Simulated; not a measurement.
**Li2S: two-dimensional strain map**

Level of theory: DFT PBE, scalar-relativistic, plane waves, PAW. The runs took a 420 eV cutoff, a Γ-centred 8×8×8 mesh and Gaussian smearing (0.05 eV). No spin polarisation. Energies are free energies at this smearing, counted from the undisturbed cell; pressure is positive in compression.

Reference structure (as given, not relaxed at this level; it stands at 0.0 GPa):

```yaml
crystal:
  lattice:
    - [0.00000, 2.85400, 2.85400]
    - [2.85400, 0.00000, 2.85400]
    - [2.85400, 2.85400, 0.00000]
  atoms:
    - { symbol: Li, position: [0.25000, 0.25000, 0.25000] }
    - { symbol: Li, position: [0.75000, 0.75000, 0.75000] }
    - { symbol: S, position: [0.00000, 0.00000, 0.00000] }
```

The cell is strained by p along both x and y and by q along z, fractional coordinates fixed. Points are written (p, q).

Energy above the undisturbed cell in meV/atom (a dash: not computed):

```
 p \ q  -0.050  -0.025  0.000  0.025  0.050
-0.050    50.4    35.5   27.0   24.4   27.3
-0.025    22.6    11.5    6.3    6.6   11.9
 0.000    10.4     2.5    0.0    2.6    9.9
 0.025    11.8     6.4    6.2   10.6   19.5
 0.050    25.0    21.6   23.1   29.0   39.1
```

Pressure in GPa:

| p \ q | -0.050 | -0.025 | 0.000 | 0.025 | 0.050 |
| --- | --- | --- | --- | --- | --- |
| -0.050 | 8.3 | 6.6 | 5.0 | 3.6 | 2.3 |
| -0.025 | 5.0 | 3.5 | 2.2 | 1.0 | 0.0 |
| 0.000 | 2.2 | 1.0 | 0.0 | -1.0 | -1.9 |
| 0.025 | 0.0 | -1.0 | -1.9 | -2.6 | -3.3 |
| 0.050 | -1.8 | -2.6 | -3.3 | -4.0 | -4.5 |

Gap on the k-mesh in eV:

```
 p \ q  -0.050  -0.025  0.000  0.025  0.050
-0.050    3.26    3.21   3.16   3.12   3.07
-0.025    3.18    3.34   3.29   3.24   3.20
 0.000    3.11    3.25   3.39   3.35   3.30
 0.025    3.06    3.19   3.31   3.43   3.38
 0.050    3.02    3.13   3.24   3.35   3.45
```

Cost: 25 of the runs behind this (PBE single point; inputs of 3 atoms) needed 0.76 to 1.7 s of wall time each (median 1.4 s), on one thread of Arm Neoverse V1 or Arm Neoverse V2. Launch command: `dft run input.yaml --threads 1 --pin off --max-ram 2560MiB --backend cpu --events-out ev --progress --plain --runs-dir out`. The hosts were shared, and the program was a development build.
